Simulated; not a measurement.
# Polymorphs of CCl2F2

Theory: DFT PBE, scalar-relativistic, plane waves, PAW. Settings: cutoff 420 eV, Γ-centred meshes no coarser than 0.19 Å⁻¹ for metals and 0.3 Å⁻¹ for insulators (2π included), Gaussian smearing.

These are static lattice energies at zero pressure. Only the structures computed here compete, so a lower one can exist. For metals, differences of a few meV/atom aren't resolved. Weakly bound directions are ill-defined at this level, which has no dispersion term (CCl2F2 Fdd2, CCl2F2 P-3m1, CCl2F2 Fmmm, CCl2F2 I4/mmm). Magnetic atoms first started from parallel or listed moments, and other orders weren't tried. A dash marks a run without spin. The functional can misorder magnetic and non-magnetic phases.

| # | started from | space group | atoms | V (Å³/atom) | ΔE (meV/atom) | gap on mesh (eV) | net m per atom / largest site m (μB) |
| --- | --- | --- | --- | --- | --- | --- | --- |
| 1 | database cell | Fdd2 (No. 43) | 10 | 26.4 | 0 | 5.63 | - |
| 2 | sites of a reported Mn2ZnAs2 cell, changed | P-3m1 (No. 164) | 5 | 19.5 | 1677 | 0.00 | - |
| 3 | sites of a reported SrFe2As2 cell, changed | Fmmm (No. 69) | 5 | 21.8 | 2307 | 0.00 | 0.03 / 0.48 |
| 4 | sites of a reported BaMn2P2 cell, changed | I4/mmm (No. 139) | 5 | 17.9 | 2387 | 0.00 | 0.06 / 0.41 |

The lowest structure: Space group Fdd2 (No. 43), orthorhombic, a = 11.116 Å, b = 17.007 Å, c = 5.594 Å. C is coordinated by 2 F at 1.35 Å and 2 Cl at 1.77 Å; Cl has 1 C at 1.77 Å; F is coordinated by 1 C at 1.35 Å. Its energy against the elements is -1.017 eV/atom. Formation energies are uncorrected and refer to the lowest elemental structures computed at the same level (Cl₂, F₂ as molecules).

```
C Cl F
1.0
     0.00000    8.50331    2.79688
     5.55818    0.00000    2.79688
     5.55818    8.50331    0.00000
C Cl F
2 4 4
Direct
  0.00193 0.00193 0.99808
  0.25193 0.25193 0.24807
  0.33538 0.02449 0.73240
  0.02449 0.33538 0.90773
  0.34227 0.51760 0.22551
  0.51760 0.34227 0.91462
  0.83984 0.88043 0.04259
  0.88043 0.83984 0.23715
  0.01285 0.20741 0.36957
  0.20741 0.01285 0.41016
```

The second: Space group P-3m1 (No. 164), trigonal, a = 2.830 Å, c = 14.033 Å. Around C lie 6 F at 1.96 Å; Cl has 6 Cl at 2.83 Å; around F lie 3 C at 1.96 Å.

Time and hardware: 12 of the runs behind this (inputs of 2 to 10 atoms) needed 2.5 s to 16 min of wall time each (median 37 s), on one thread of various AMD EPYC, Arm Neoverse and Intel Xeon processors (where recorded). Of these: PBE relaxation (2 runs, 2 atoms), 20 to 25 s each; PBE cell relaxation (7 runs, 2 to 10 atoms), 30 s to 16 min each. Launch command of the longest: `dft run input.yaml --threads 1 --pin off --max-ram 2560MiB --backend cpu --events-out ev --progress --plain --runs-dir out`. Each time covers all that its run computed. Some hosts were shared, so the times are rough. The program was a development build.
